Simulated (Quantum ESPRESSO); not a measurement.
# BeSe under changes of volume

One of the cells (16.290 Å³/atom); the others are scaled copies at fixed shape and fractional positions:

```
CELL_PARAMETERS angstrom
0.00000 2.53500 2.53500
2.53500 0.00000 2.53500
2.53500 2.53500 0.00000
ATOMIC_POSITIONS crystal
Se 0.75000 0.75000 0.75000
Be 0.00000 0.00000 0.00000
```

| Property | Result |
| --- | --- |
| Program | Quantum ESPRESSO 7.5 |
| Functional | PBE |
| Potentials or basis | SSSP 1.3 efficiency PBE |
| Cutoff | 748 eV |
| Density cutoff | 5987 eV |
| k mesh | 9 × 9 × 9 |
| Occupations | fermi-dirac, width 0.05 eV |
| Spin | no spin polarisation |

```csv
volume (Å³/atom),energy over the lowest point (meV/atom),pressure (GPa),gap on the mesh (eV)
15.313,71.38,12.2,2.46
15.639,48.98,9.8,2.51
15.965,31.31,7.6,2.56
16.290,?,?,?
16.616,8.50,3.7,2.65
16.942,2.62,2.1,2.69
17.268,0.00,0.5,2.73
```

What does the run at 16.290 Å³/atom give?

Energy over the lowest point 17.94 meV/atom; pressure 5.6 GPa; gap on the mesh 2.61 eV.

Worked out: A Birch-Murnaghan fit of order 3 (a polynomial in V^(-2/3)) to the other rows has its minimum at 17.39 Å³/atom, just outside them, with B0 = V·E''(V) = 76 GPa and B' = 3.8. It gives 17.97 meV/atom at 16.290 Å³/atom, against the run's 17.94, and -dE/dV = 5.6 GPa, against 5.6. A straight line through the other rows of the gap, of slope 2.25 eV per unit of ln V, gives 2.60 eV, against the run's 2.61.

Energies are extrapolated to zero smearing.

Caveats: an odd mesh through Γ misses points on the zone boundary, where band edges often lie. Spin-orbit coupling on Se is left out.

Run times: 7 timed runs behind this (PBE single point; inputs of 2 atoms) needed 4.3 to 5.1 s of wall time each (median 4.5 s), on 2 MPI ranks of AMD EPYC 9R45 (Zen 5). Launch command: `OMP_NUM_THREADS=1 mpirun -n 2 pw.x -nk 2 -in pw.in > pw.out`. The hosts were shared with other jobs.
